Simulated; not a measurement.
LiMnAs, 6 atoms in the cell. The structure is tetragonal, space group P4/nmm (No. 129). Conventional cell: a = 4.263 Å, b = 4.263 Å, c = 6.179 Å, α = 90.00°, β = 90.00°, γ = 90.00°. As (site symmetry 4mm) has 4 Mn at 2.60 Å and 4 Li at 2.66 Å as nearest neighbours. Mn (site symmetry -4m2) is surrounded by 4 As at 2.60 Å. Li (site symmetry -4m2) has 4 As at 2.66 Å and 4 Li at 3.01 Å as nearest neighbours. 

- Program: an electronic-structure code
- Task: single point
- Functional: PBEsol
- Potentials or basis: built-in PAW
- Cutoff: 420 eV (not typed: the program's choice for these potentials)
- k mesh: 6 × 6 × 5
- Occupations: fermi-dirac, width 0.05 eV
- Spin: collinear spin, ferromagnetic start
- Starting moments: [0.0, 0.0, 4.0, 4.0, 0.0, 0.0] μB

Potentials or basis: built-in PAW.

Launch:

```console
$ dft run input.yaml --threads 2 --pin off --max-ram 5632MiB --backend cpu --events-out ev --progress --plain --runs-dir out
```

Hardware: 2 threads of Arm Neoverse V1, on a shared host.

Q: How long does it take, and how much memory?

A: Wall time 17 s on 2 threads of Arm Neoverse V1, on a shared host, peak memory 0.55 GiB. Counts: scf iterations 13, plane waves 2189, k points 30, bands 45.
